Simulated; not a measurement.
# EuAl4 (I4/mmm): a series of runs

Runs on EuAl4. Level: PBE. Tasks: single point.

Everything below comes from runs of the program. Logs are shortened: lines on timing, memory, paths and dates and some standing lists are left out, and cuts for length are marked.

### Step 1. Starting point

The structure is tetragonal, space group I4/mmm (No. 139). Conventional cell: a = 4.336 Å, b = 4.336 Å, c = 11.192 Å, α = 90.00°, β = 90.00°, γ = 90.00°. Eu (site symmetry 4/mmm) has 16 Al at 3.32 to 3.54 Å as nearest neighbours. Al (site symmetry 4mm) has 5 Al at 2.56 to 2.65 Å as nearest neighbours. Al (site symmetry -4m2) is surrounded by 4 Al at 2.65 Å.

The cell is a database's computed one.

### Step 2. Single point, PBE, collinear spin, program default start

Contents of input.yaml:

```yaml
crystal:
  lattice:
    - [-2.16793605, 2.16793605, 5.59596076]
    - [2.16793605, -2.16793605, 5.59596076]
    - [2.16793605, 2.16793605, -5.59596076]
  atoms:
    - { symbol: Eu, position: [0.0, 0.0, 0.0] }
    - { symbol: Al, position: [0.38578186, 0.38578186, 0.0] }
    - { symbol: Al, position: [0.61421814, 0.61421814, 0.0] }
    - { symbol: Al, position: [0.25, 0.75, 0.5] }
    - { symbol: Al, position: [0.75, 0.25, 0.5] }
hamiltonian:
  xc: pbe
  pseudopotentials: { kind: paw }
magnetization:
  spin_polarized: true
  initial_magnetization: 0.0
  spin_locking: { lock_magnetization: hard }
kpoints:
  mp_grid: { grid: [7, 7, 7] }
scf:
  occupations: { method: fermi_dirac, width: 0.05 }
  lower_state_search: "off"
output:
  forces: true
  stress: true
  eigenvalues: true
```

Potentials or basis: built-in PAW.

Run with:

```bash
$ dft run input.yaml --threads 2 --pin off --max-ram 5632MiB --backend cpu --events-out ev --progress --plain --runs-dir out
```

The program printed:

```text
Warning: output.stress: scf.convergence.dr2_threshold = 1e-7 eV (the SCF's general default) is looser than the 5e-10 eV advised for a printed stress (1e-10 eV for each atom of the cell: 5). What an SCF threshold leaves in a stress goes as its square root, and in the free energy as the threshold itself, and one threshold admits the most on a small cell: of the crystals measured, under no hybrid functional and no lock of the moments, on runs that ended without the residual-converged pass, on stresses that held no estimate of that error, the worst erred by over 100 MPa in a component at 1e-7 eV an atom and by under 5 at 1e-10. Set scf.convergence.dr2_threshold to 5e-10 eV or tighter. The threshold is an SCF's pass mark: one that does not reach it within its budget of iterations ends unconverged, or closes short of it on a stop that the run arms, and scf.convergence.dr2_threshold's page says what that costs each kind of run
Warning: RAYON_NUM_THREADS=2 ignored (pool sized by the plan → 2); use --threads N
basis.fft_grid_basis auto: the FFT boxes are laid along the combinations [[1, 0, 1], [0, 1, 1], [0, 0, 1]] of the cell's own vectors, 4.336, 4.336 and 6.381 Å long. The dense box has 30×30×45 points. Along the cell's own vectors, as sized, it would have 45×45×45, 2.25 times as many. Of the 16 symmetry operations that the crystal satisfies within crystal.symmetry.tolerance (time reversal apart; of a slab, those that keep its plane) the dense box along the cell's own vectors carries 16, and the one as laid loses 12 of those. basis.fft_grid_basis: typed keeps the cell's own vectors: state it where this run's energies or levels are differenced outside the engine with another run's, or held beside a run that keeps those vectors.
band count auto-derived: 22, from the close of a first SCF at 20 (N_el = 29.0; filled up to band 15; 20 by the electrons, moments and atoms)
Engine: dft, aarch64-unknown-linux-gnu
Pseudopotentials: kind: paw
Pseudopotential: Eu, paw, valence charge 17, recommended cutoff 420 eV (normal), Eu.paw
Pseudopotential: Al, paw, valence charge 3, recommended cutoff 420 eV (normal), Al.paw
Functional definition: PBE
  parameter kappa = 0.804
  parameter beta = 0.06672455060314922
  exchange = pbe_x(kappa = kappa, mu = beta*pi^2/3)
  correlation = pbe_c(beta = beta)
Crystal: 5 atoms, lattice volume = 105.203 Å³
Basis set: ecut = 420 eV, 2059 PW (Γ), FFT grids on a1+a3, a2+a3, a3, exchange–correlation on 60×60×90 points (8 copies of the dense FFT grid, shifted against one another)
Bands: 20, of which v1, the nominal top of the filled ones, is band 15 counted from 1 (14 counted from 0)
Symmetry: 16 space group operations
Space group: I4/mmm (ITA 139), of the structure as read, at distance tolerance 4.7e-5 Å
k-points: 40 of 343
Non-local potential: Eu, projectors of the file, l = 0: 3, l = 1: 2, l = 2: 2, l = 3: 3
Non-local potential: Al, projectors of the file, l = 0: 2, l = 1: 2, l = 2: 1
PAW form: soft (Blöchl's): semilocal exchange-correlation on the pseudo side does not see the compensation charge
PAW one-centre angular grid: Eu, 590 points (default); XC on 64 Gauss nodes
PAW one-centre angular grid: Al, 110 points (default); XC on 64 Gauss nodes
Initial density: superposition of atomic densities (chi_scale 0.1, normalization cell)
Initial wavefunctions: pseudopotential atomic-orbital guess
Functional: x = pbe(κ = 0.804, μ = 0.2195149727645171), c = pbe(β = 0.06672455060314922)
[... 71 lines left out ...]
spin=Collinear: Kerker preconditioning applied to the charge; magnetization (m = ρ↑ − ρ↓) channel mixes plain (no charge-response kernel on spin).
SCF iter   2: F=—  HF=-10911.079586 eV  |F-HF|=—  |Δ(HF+E_count)|=   3.73e-6  Δρ=9.93e-6 (↑9.93e-6 ↓9.93e-6)  dr2=4.24e-7  dr2_m=0.00e0  M=0.000 μB ∫|m|=0.000 μB  β_m=0.30  ethr=1.61e-10  ⟨swp⟩=10.1  Hψ=5458  notcnv=0
SCF iter   3: F=—  HF=-10911.079586 eV  |F-HF|=—  |Δ(HF+E_count)|=   6.25e-9  Δρ=7.65e-6 (↑7.65e-6 ↓7.65e-6)  dr2=2.20e-7  dr2_m=0.00e0  M=0.000 μB ∫|m|=0.000 μB  β_m=0.20  ethr=1.61e-10  ⟨swp⟩=2.0  Hψ=1097  notcnv=0
SCF iter   4: F=-10911.079586 eV  HF=-10911.079586 eV  |F-HF|=2.49e-8  |Δ(HF+E_count)|=   7.43e-9  Δρ=2.81e-6 (↑2.81e-6 ↓2.81e-6)  dr2=1.86e-8  dr2_m=0.00e0  M=0.000 μB ∫|m|=0.000 μB  ethr=1.61e-10  ⟨swp⟩=2.0  Hψ=2432  notcnv=0
SCF 2 converged in 4 iterations: F = -10911.079586 eV  dr2 = 1.86e-8
SCF converged after 24 iterations (20 of them on 20 bands)
Stability checked in part: among states of this total moment the steps of a preliminary SCF of the run did not find this state unstable. No probe was made; neither looks for a lower state of another moment (fixed_total_moment; see scf.lower_state_search)
Magnetization: 0.0000 μB (14.5000 up, 14.5000 down)
Absolute magnetization: 0.0000 μB (∫|ρ↑−ρ↓|)
Spin contamination: 0.0000 ħ² per cell (⟨S²⟩ above its minimum at these occupations)
Per-site moments (μB) at R_I (Å): [(0.0, 1.370220233771225), (0.0, 1.0546143787083075), (0.0, 1.0546143787083075), (0.0, 1.092098170422122), (0.0, 1.092098170422122)]
Free energy (F): -10911.079586 eV
Harris-Foulkes:  -10911.079586 eV  (|F-HF|=2.49e-8)
Internal energy: -10910.850991 eV  (E = F + TS)
E sigma→0 (E₀):  -10910.965289 eV
Entropy (-TS):   -0.228595 eV (-45.719 meV/atom)
Fermi energy:    8.470777 (↑ 8.470777, ↓ 8.470777) eV
--- Per-component energies (eV) ---
  E_band       = -10.099724
  E_kinetic    = 450.555570
  E_local      = -2439.254941  (includes V_loc(G=0)·N_el)
  E_nonlocal   = 493.055876
  E_hartree    = 1010.720445
  E_xc         = -339.466317
  E_vxc        = -322.780526  (∫ρ·V_xc dr)
  E_paw        = -8240.852020  (= ΣΔE_a)
  E_vpaw       = -213.109907  (= ΣTr[D̂ρ^β])
  E_aug_tail   = -0.000009  (compensation charges beyond the density's cutoff)
  E_ewald      = -1845.609596
  E_smearing   = -0.228595  (= −TS)
  E_closure    = -0.000000  (closes the sum)
  Σ components = -10911.079586   (vs F -10911.079586, Δ=0.00e0)
--- Forces (eV/Å), atoms counted from 1 ---
  atom   1  Eu     0.00000000     0.00000000    -0.00000000
  atom   2  Al     0.00000000    -0.00000000     0.25971377
  atom   3  Al    -0.00000000    -0.00000000    -0.25971377
  atom   4  Al     0.00000000    -0.00000000     0.00000000
  atom   5  Al     0.00000000     0.00000000     0.00000000
  max |Σ_I F_I| component: 8.67e-18 eV/Å
--- Stress (GPa, compression-positive) ---
       -2.454711      -0.000000      -0.000000
       -0.000000      -2.454711       0.000000
        0.000000      -0.000000      -1.701277
  P = ⅓ Tr σ = -2.2036 GPa (-22.036 kbar)
--- Band table (eV; the first three rows and the last of 80) ---
  k-point 0 ↑: bands = ["-32.3742", "-11.3062", "-11.2415", "-11.2415", "-1.0452", "3.7978", "3.8982", "6.1885", "6.1885", "7.2362", "7.8155", "8.1999", "8.1999", "8.4210", "8.4210", "8.4435", "8.6160", "8.8495", "9.1158", "9.3780", "9.3780", "11.0962"]
  k-point 1 ↑: bands = ["-32.3731", "-11.3015", "-11.2615", "-11.2582", "-0.7108", "3.6730", "4.1547", "4.8449", "5.9922", "7.1338", "7.4393", "8.3541", "8.3899", "8.4372", "8.4406", "8.4966", "8.6397", "8.6426", "9.4974", "9.8822", "10.3641", "10.9876"]
  k-point 2 ↑: bands = ["-32.3708", "-11.3010", "-11.2955", "-11.2915", "0.2324", "3.4040", "3.6407", "4.2291", "5.9548", "6.3332", "6.5114", "8.2256", "8.3563", "8.4055", "8.4831", "8.5428", "8.6559", "8.6596", "9.0909", "10.7659", "10.8487", "11.8414"]
  k-point 39 ↓: bands = ["-32.3736", "-11.3115", "-11.2626", "-11.2399", "-0.2613", "1.4178", "4.8130", "6.3608", "7.1982", "7.6436", "8.1161", "8.3777", "8.4047", "8.4261", "8.4673", "8.4891", "8.4908", "8.7744", "9.1811", "9.4025", "10.4111", "10.6257"]
```

It took 9.4 s on 2 threads of Arm Neoverse V1, shared host; peak memory 0.38 GiB.

Results:

```yaml
Free_energy: -10911.0796 eV
Pressure: -2.2 GPa
Largest_force: 0.260 eV/Å
Net_moment: 0.00 μB per cell
Absolute_moment: 0.00 μB per cell
```

Forces on the atoms (eV/Å):
```
Eu   0.000  0.000  0.000
Al   0.000  0.000  0.260
Al   0.000  0.000 -0.260
Al   0.000  0.000  0.000
Al   0.000  0.000  0.000
```

Caveat: spin-orbit coupling is left out, which moves the levels of the heavy elements; the total moment is fixed, so each spin has its own Fermi level; without U or exact exchange the f levels are misplaced, which can close gaps and shift moments and volumes; the thresholds are loose for stress.

### Step 3. Single point, PBE, collinear spin, ferromagnetic start

input.yaml, as its differences from that of step 2:

```diff
@@ -6,3 +6,3 @@
   atoms:
-    - { symbol: Eu, position: [0.0, 0.0, 0.0] }
+    - { symbol: Eu, position: [0.0, 0.0, 0.0], spin: 1.8 }
     - { symbol: Al, position: [0.38578186, 0.38578186, 0.0] }
@@ -16,3 +16,3 @@
   spin_polarized: true
-  initial_magnetization: 0.0
+  initial_magnetization: 1.8
   spin_locking: { lock_magnetization: hard }
```

Potentials or basis: built-in PAW.

Run with:

```bash
$ dft run input.yaml --threads 2 --pin off --max-ram 5632MiB --backend cpu --events-out ev --progress --plain --runs-dir out
```

Run time: 24 s. Hardware: 2 threads of Arm Neoverse V1, shared host; peak memory 0.42 GiB.

Results (log left out):

```
Free energy     : -10913.4687 eV
Pressure        : 3.6 GPa
Largest force   : 0.346 eV/Å
Net moment      : 1.80 μB per cell
Absolute moment : 9.97 μB per cell
Site moments    : Eu +5.72; Al -0.32, -0.33 μB
```

Forces in eV/Å, atoms in the order of the input:
```
Eu   0.000  0.000  0.000
Al   0.000  0.000  0.346
Al   0.000  0.000 -0.346
Al   0.000  0.000  0.000
Al   0.000  0.000  0.000
```

Stress tensor (GPa, compression positive):
```
2.89 0.00 0.00
0.00 2.89 0.00
0.00 0.00 4.96
```

Caveat: spin-orbit coupling is left out, which moves the levels of the heavy elements; the total moment is fixed, so each spin has its own Fermi level; without U or exact exchange the f levels are misplaced, which can close gaps and shift moments and volumes; the thresholds are loose for stress.

### Step 4. Single point, PBE, collinear spin, ferromagnetic start

input.yaml, as its differences from that of step 3:

```diff
@@ -6,3 +6,3 @@
   atoms:
-    - { symbol: Eu, position: [0.0, 0.0, 0.0], spin: 1.8 }
+    - { symbol: Eu, position: [0.0, 0.0, 0.0], spin: 3.5 }
     - { symbol: Al, position: [0.38578186, 0.38578186, 0.0] }
@@ -16,3 +16,3 @@
   spin_polarized: true
-  initial_magnetization: 1.8
+  initial_magnetization: 3.5
   spin_locking: { lock_magnetization: hard }
```

Potentials or basis: built-in PAW.

Run with:

```bash
$ dft run input.yaml --threads 2 --pin off --max-ram 5632MiB --backend cpu --events-out ev --progress --plain --runs-dir out
```

The program printed:

```text
Warning: output.stress: scf.convergence.dr2_threshold = 1e-7 eV (the SCF's general default) is looser than the 5e-10 eV advised for a printed stress (1e-10 eV for each atom of the cell: 5). What an SCF threshold leaves in a stress goes as its square root, and in the free energy as the threshold itself, and one threshold admits the most on a small cell: of the crystals measured, under no hybrid functional and no lock of the moments, on runs that ended without the residual-converged pass, on stresses that held no estimate of that error, the worst erred by over 100 MPa in a component at 1e-7 eV an atom and by under 5 at 1e-10. Set scf.convergence.dr2_threshold to 5e-10 eV or tighter. The threshold is an SCF's pass mark: one that does not reach it within its budget of iterations ends unconverged, or closes short of it on a stop that the run arms, and scf.convergence.dr2_threshold's page says what that costs each kind of run
Warning: RAYON_NUM_THREADS=2 ignored (pool sized by the plan → 2); use --threads N
basis.fft_grid_basis auto: the FFT boxes are laid along the combinations [[1, 0, 1], [0, 1, 1], [0, 0, 1]] of the cell's own vectors, 4.336, 4.336 and 6.381 Å long. The dense box has 30×30×45 points. Along the cell's own vectors, as sized, it would have 45×45×45, 2.25 times as many. Of the 16 symmetry operations that the crystal satisfies within crystal.symmetry.tolerance (time reversal apart; of a slab, those that keep its plane) the dense box along the cell's own vectors carries 16, and the one as laid loses 12 of those. basis.fft_grid_basis: typed keeps the cell's own vectors: state it where this run's energies or levels are differenced outside the engine with another run's, or held beside a run that keeps those vectors.
[... 9 set-up lines as earlier in the session ...]
[... 67 lines left out ...]
  E_smearing   = -0.074621  (= −TS)
  E_closure    = -0.000000  (closes the sum)
  Σ components = -10915.667250   (vs F -10915.667250, Δ=0.00e0)
--- Forces (eV/Å), atoms counted from 1 ---
  atom   1  Eu    -0.00000000     0.00000000     0.00000000
  atom   2  Al     0.00000000     0.00000000     0.20994167
  atom   3  Al     0.00000000     0.00000000    -0.20994167
  atom   4  Al     0.00000000    -0.00000000     0.00000000
  atom   5  Al     0.00000000     0.00000000     0.00000000
  max |Σ_I F_I| component: 2.78e-17 eV/Å
--- Stress (GPa, compression-positive) ---
        1.464945       0.000000       0.000000
        0.000000       1.464945       0.000000
       -0.000000       0.000000       2.699353
  P = ⅓ Tr σ = 1.8764 GPa (18.764 kbar)
--- Band table (eV; the first three rows and the last of 80) ---
  k-point 0 ↑: bands = ["-33.4266", "-12.0347", "-11.9879", "-11.9879", "-0.7091", "4.0954", "4.2166", "6.5003", "6.5003", "6.8416", "6.9913", "6.9913", "7.0299", "7.0481", "7.0481", "7.0782", "7.9354", "8.0204", "9.4926", "9.4926", "9.5003", "11.0926"]
  k-point 1 ↑: bands = ["-33.4257", "-12.0308", "-12.0044", "-12.0020", "-0.3777", "3.9805", "4.4653", "5.1418", "6.3162", "6.9447", "6.9984", "7.0396", "7.0437", "7.0532", "7.0545", "7.0773", "7.4349", "7.9855", "9.6421", "10.1657", "10.5134", "11.1639"]
  k-point 2 ↑: bands = ["-33.4237", "-12.0375", "-12.0335", "-12.0226", "0.5597", "3.7337", "3.9460", "4.5228", "6.2690", "6.6358", "6.7912", "7.0261", "7.0269", "7.0380", "7.0573", "7.0754", "7.0764", "7.1130", "9.2467", "10.9151", "10.9447", "11.8022"]
  k-point 39 ↓: bands = ["-30.6717", "-10.1417", "-10.0921", "-10.0618", "-0.4969", "1.1099", "4.5569", "6.1280", "6.9590", "7.4135", "8.0205", "8.8391", "9.1848", "9.8057", "9.9546", "10.2672", "10.8080", "10.9848", "11.3657", "11.5364", "11.6417", "11.6445"]
```

Wall time 14 s (2 threads of Arm Neoverse V1, shared host); peak memory 0.42 GiB.

Results:

```yaml
Free_energy: -10915.6673 eV
Pressure: 1.9 GPa
Largest_force: 0.210 eV/Å
Net_moment: 3.50 μB per cell
Absolute_moment: 8.83 μB per cell
Site_moments: Eu +6.09; Al -0.22 μB
```

Forces on the atoms (eV/Å):
```
Eu   0.000  0.000  0.000
Al   0.000  0.000  0.210
Al   0.000  0.000 -0.210
Al   0.000  0.000  0.000
Al   0.000  0.000  0.000
```

Caveat: spin-orbit coupling is left out, which moves the levels of the heavy elements; the total moment is fixed, so each spin has its own Fermi level; without U or exact exchange the f levels are misplaced, which can close gaps and shift moments and volumes; the thresholds are loose for stress. The state reached can hang on the start; a lower one may exist.

### Step 5. Single point, PBE, collinear spin, ferromagnetic start

input.yaml, as its differences from that of step 4:

```diff
@@ -6,3 +6,3 @@
   atoms:
-    - { symbol: Eu, position: [0.0, 0.0, 0.0], spin: 3.5 }
+    - { symbol: Eu, position: [0.0, 0.0, 0.0], spin: 5.2 }
     - { symbol: Al, position: [0.38578186, 0.38578186, 0.0] }
@@ -16,3 +16,3 @@
   spin_polarized: true
-  initial_magnetization: 3.5
+  initial_magnetization: 5.2
   spin_locking: { lock_magnetization: hard }
```

Run with:

```bash
$ dft run input.yaml --threads 2 --pin off --max-ram 5632MiB --backend cpu --events-out ev --progress --plain --runs-dir out
```

Wall time 13 s (2 threads of Arm Neoverse V1, shared host); peak memory 0.43 GiB.

Results (log left out):

* Free energy: -10917.2783 eV
* Pressure: 0.7 GPa
* Largest force: 0.148 eV/Å
* Net moment: 5.20 μB per cell
* Absolute moment: 7.69 μB per cell
* Site moments: Eu +6.44; Al -0.12 μB

Forces in eV/Å, atoms in the order of the input:
```
Eu   0.000  0.000  0.000
Al   0.000  0.000  0.148
Al   0.000  0.000 -0.148
Al   0.000  0.000  0.000
Al   0.000  0.000  0.000
```

Stress tensor (GPa, compression positive):
```
0.28 0.00 0.00
0.00 0.28 0.00
0.00 0.00 1.42
```

Caveat: spin-orbit coupling is left out, which moves the levels of the heavy elements; the total moment is fixed, so each spin has its own Fermi level; without U or exact exchange the f levels are misplaced, which can close gaps and shift moments and volumes; the thresholds are loose for stress. The state reached can hang on the start; a lower one may exist.

(Continued in part 2 of 2.)
